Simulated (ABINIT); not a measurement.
## AlRh in ABINIT: convergence with smearing width

Crystal: AlRh.

```xyz
2
Lattice="2.9773 0.0000 0.0000 0.0000 2.9773 0.0000 0.0000 0.0000 2.9773" Properties=species:S:1:pos:R:3 pbc="T T T"
Rh    1.4887    1.4887    1.4887
Al    0.0000    0.0000    0.0000
```

The cell comes from a database or a generator and needn't be the stable form of this composition.

```yaml
Program: ABINIT 10.8.3 (patched build)
Task: single point
Functional: PBE
Potentials_or_basis: PseudoDojo NC SR PBE v0.4.1 standard
Cutoff: 1197 eV
k_mesh: 9 × 9 × 9
Occupations: methfessel-paxton, width 0.272 eV
Spin: no spin polarisation
```

These are the settings of the first run; the series varies smearing width, with any setting tied to it.

Hardware: 1 thread of Arm Neoverse V1, with other jobs on the host.

| smearing width | energy less the tightest run (meV/atom) | pressure (GPa) | SCF cycles | CPU time (s) | peak memory (GiB) |
| --- | --- | --- | --- | --- | --- |
| 0.272 eV | 0.81 | 4.65 | 10 | 37 | 0.08 |
| 0.2 eV | 0.07 | 4.69 | 10 | 36 | 0.08 |
| 0.136 eV | -0.16 | 4.71 | 10 | 36 | 0.08 |
| 0.1 eV | -0.18 | 4.72 | 10 | 36 | 0.08 |
| 0.05 eV | -0.09 | 4.72 | 10 | 36 | 0.08 |
| 0.025 eV | -0.04 | 4.72 | 10 | 36 | 0.08 |
| 0.01 eV | 0.00 | 4.72 | 10 | 36 | 0.08 |

Against the tightest run, the energy stays within 1 meV/atom from 0.272 eV on; the pressure stays within 0.1 GPa from 0.272 eV on. Narrower smearing needs a denser k mesh, so at a fixed mesh the narrowest width isn't the most accurate. The tightest run that finished is the yardstick and may itself not be fully converged.
